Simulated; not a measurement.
CaMn2P2:

```
Mn Ca P
1.0
     3.79455    0.00000    0.00000
    -1.89728    3.28618    0.00000
     0.00000    0.00000    6.78174
Mn Ca P
2 1 2
Direct
  0.66667 0.33333 0.38335
  0.33333 0.66667 0.61665
  0.00000 0.00000 0.00000
  0.33333 0.66667 0.28199
  0.66667 0.33333 0.71801
```

The cell is a database's computed one.

| Quantity | Value |
| --- | --- |
| Program | unnamed code |
| Task | relaxation of cell and atoms |
| Functional | RPBE |
| Dispersion | D4 |
| Potentials or basis | built-in PAW |
| Cutoff | 420 eV (not typed: the program's choice for these potentials) |
| k mesh | 8 × 8 × 4 |
| Occupations | fermi-dirac, width 0.05 eV |
| Spin | collinear spin, ferromagnetic start |
| Starting moments | [4.0, 4.0, 0.0, 0.0, 0.0] μB |

At the start: volume 16.91 Å³/atom.

Question: Where does the relaxation end?

Answer: It ends after 7 steps and the volume is 16.31 Å³/atom (-3.6 %); space group P-3m1 (No. 164, to 0.05 Å); moment 3.78 μB per cell.

The path:
| step | energy change (eV) | largest force (eV/Å) | volume (Å³) |
| --- | --- | --- | --- |
| 1 | 0.0000 | 0.0408 | 84.57 |
| 2 | -0.0231 | 0.1864 | 81.81 |
| 3 | -0.0304 | 0.0343 | 81.56 |
| 4 | -0.0306 | 0.0057 | 81.56 |
| 5 | -0.0300 | 0.0058 | 81.56 |
| 6 | -0.0300 | 0.0006 | 81.54 |
| 7 | -0.0300 | 0.0006 | 81.54 |

Final structure:
```
CELL_PARAMETERS angstrom
3.74270 0.00000 0.00000
-1.87135 3.24127 0.00000
0.00000 0.00000 6.72174
ATOMIC_POSITIONS crystal
Mn 0.66667 0.33333 0.38390
Mn 0.33333 0.66667 0.61610
Ca 0.00000 0.00000 0.00000
P 0.33333 0.66667 0.28031
P 0.66667 0.33333 0.71969
```

Caveat: the plane-wave basis is chosen anew once the cell has moved, so the energies of steps on either side of that aren't comparable; only a ferromagnetic start was run, and an antiferromagnetic order may lie lower in energy; the PAW data sets come from PBE, with cores solved anew for the run's functional, which leaves a small shift of forces and pressure.

Time and hardware: the RPBE+D4 cell relaxation behind this (5 atoms in its input) needed 80 s on 2 threads of Arm Neoverse N1, with a peak memory of 0.49 GiB. The command was `dft run input.yaml --threads 2 --pin off --max-ram 5120MiB --backend cpu --events-out ev --progress --plain --runs-dir out`. The host was shared, so the time is rough. The program was a development build.
